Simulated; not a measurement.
LaP2Ru2:

```xyz
5
Lattice="-2.0127 2.0127 5.4756 2.0127 -2.0127 5.4756 2.0127 2.0127 -5.4756" Properties=species:S:1:pos:R:3 pbc="T T T"
La    0.0000    0.0000    0.0000
Ru    2.0127    0.0000    2.7378
Ru    0.0000    2.0127    2.7378
P     0.0000    0.0000    3.8867
P     0.0000    0.0000    7.0645
```

The cell is a database's computed one.

| Item | Value |
| --- | --- |
| Program | unnamed code |
| Task | relaxation of cell and atoms |
| Functional | PBEsol |
| Dispersion | D3(BJ) |
| Potentials or basis | built-in PAW |
| Cutoff | 420 eV (not typed: the program's choice for these potentials) |
| k mesh | 9 × 9 × 9 |
| Occupations | fermi-dirac, width 0.05 eV |
| Spin | no spin polarisation |

At the start: volume 17.75 Å³/atom.

Task: How do energy, volume and symmetry change on relaxing?

Result: It ends after 9 steps and the volume is 15.96 Å³/atom (-10.1 %); space group I4/mmm (No. 139, to 0.05 Å).

The path:
```
step  energy change (eV)  largest force (eV/Å)  volume (Å³)
   1              0.0000                0.1598        88.73
   2             -0.1541                0.1830        80.35
   3             -0.2061                0.0861        81.88
   4             -0.2152                0.1884        81.38
   5             -0.2252                0.2218        80.61
   6             -0.2319                0.1968        79.76
   7             -0.2344                0.0258        79.83
   8             -0.2344                0.0006        79.80
   9             -0.2328                0.0005        79.80
```

Final structure:
```cif
data_structure
_symmetry_space_group_name_H-M 'P 1'
_symmetry_Int_Tables_number 1
_cell_length_a 5.6939
_cell_length_b 5.6939
_cell_length_c 5.6939
_cell_angle_alpha 138.636
_cell_angle_beta 138.636
_cell_angle_gamma 59.931
_cell_volume 79.80
loop_
_atom_site_label
_atom_site_type_symbol
_atom_site_fract_x
_atom_site_fract_y
_atom_site_fract_z
_atom_site_occupancy
La1 La 0.00000 0.00000 0.00000 1
Ru1 Ru 0.25000 0.75000 0.50000 1
Ru2 Ru 0.75000 0.25000 0.50000 1
P1 P 0.36872 0.36872 0.00000 1
P2 P 0.63128 0.63128 0.00000 1
```

Caveat: the plane-wave basis is chosen anew once the cell has moved, so the energies of steps on either side of that aren't comparable; pairwise dispersion overbinds metals, which lowers pressure and volume; the PAW data sets come from PBE, with cores solved anew for the run's functional, which leaves a small shift of forces and pressure.

Timing: a run of the PBEsol+D3(BJ) cell relaxation behind this (5 atoms in its input) took 97 s of wall time on one thread of Intel Xeon at 2.3 GHz, with a peak memory of 0.52 GiB. The command was `dft run input.yaml --threads 1 --pin off --max-ram 3584MiB --backend cpu --events-out ev --progress --plain --runs-dir out`. The host was shared, and the program was a development build.
